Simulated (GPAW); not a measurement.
# NbB2: relaxation of cell and atoms with RPBE+D3(BJ)

The system is NbB2.

```xyz
3
Lattice="3.0860 0.0000 0.0000 -1.5430 2.6726 0.0000 0.0000 0.0000 3.3060" Properties=species:S:1:pos:R:3 pbc="T T T"
Nb    0.0000    0.0000    0.0000
B     1.5430    0.8909    1.6530
B     0.0000    1.7817    1.6530
```

| Item | Value |
| --- | --- |
| Program | GPAW 26.7.0 |
| Task | relaxation of cell and atoms |
| Functional | RPBE |
| Dispersion | D3(BJ) |
| Potentials or basis | the program's PAW data sets (release 1.2.1) made for this functional |
| Cutoff | 800 eV |
| Basis | pw |
| k mesh | 10 × 10 × 8 |
| Occupations | fermi-dirac, width 0.05 eV |
| Spin | no spin polarisation |
| Maxiter | 150 |
| Optimizer | BFGS |
| Fmax | 0.05 eV/Å |
| Max steps | 100 |
| Convergence | density=1e-05 forces=0.0001 |

```
Relaxed volume                         : 8.16 Å³/atom
Relaxed cell                           : a = 2.988 Å, b = 2.988 Å, c = 3.166 Å, α = 90.00°, β = 90.00°, γ = 120.00°
Space group after relaxing (to 0.05 Å) : P6/mmm (No. 191)
Energy gained by relaxing              : 104.1 meV/atom
Ionic steps                            : 6
Pressure after relaxing                : 0.0 GPa
Band gap on the k mesh                 : none (metal or under the smearing width)
Dispersion energy per atom             : -2.541 eV
```

Stress tensor (GPa, compression positive):
```
-0.06  0.00  0.00
 0.00 -0.06  0.00
 0.00  0.00  0.16
```

The path:
```csv
step,energy change (eV),largest force (eV/Å),pressure (GPa),volume (Å³)
1,0.0000,0.0000,-33.25,27.27
2,-0.1340,0.0000,-26.22,26.54
3,-0.3078,0.0000,3.40,24.28
4,-0.3107,0.0000,-0.21,24.51
5,-0.3110,0.0000,-0.17,24.50
6,-0.3122,0.0000,0.02,24.48
```

Final structure:
```
Nb B
1.0
     2.98795    0.00000    0.00000
    -1.49398    2.58764    0.00000
     0.00000    0.00000    3.16608
Nb B
1 2
Direct
  0.00000 0.00000 0.00000
  0.66667 0.33333 0.50000
  0.33333 0.66667 0.50000
```

Levels at points of the mesh, in eV from the Fermi level:
| k point | band 6 | band 7 | band 8 | band 9 | band 10 | band 11 | band 12 | band 13 |
| --- | --- | --- | --- | --- | --- | --- | --- | --- |
| (0.00, 0.00, 0.00) | -4.88 | -4.88 | -4.84 | -3.17 | 1.56 | 1.56 | 3.73 | 3.73 |
| (0.00, 0.00, 0.50) | -9.15 | -2.23 | -2.23 | -2.08 | -2.08 | -1.33 | -1.33 | 1.02 |
| (0.50, 0.50, 0.00) | -10.09 | -5.75 | -5.07 | -4.57 | 0.46 | 1.90 | 3.00 | 3.74 |
| (0.50, 0.50, 0.50) | -8.48 | -6.97 | -6.47 | -3.36 | 2.73 | 3.48 | 4.03 | 5.97 |

Run time: 2.8 min on 1 thread of Arm Neoverse V1, with other jobs on the host, peak memory 0.35 GiB.

Caveat: the real-space grid changes only in steps as the cell moves; the volume moved by -10 % from the deposited cell, more than functionals usually miss; pairwise dispersion overbinds metals, which lowers pressure and volume.
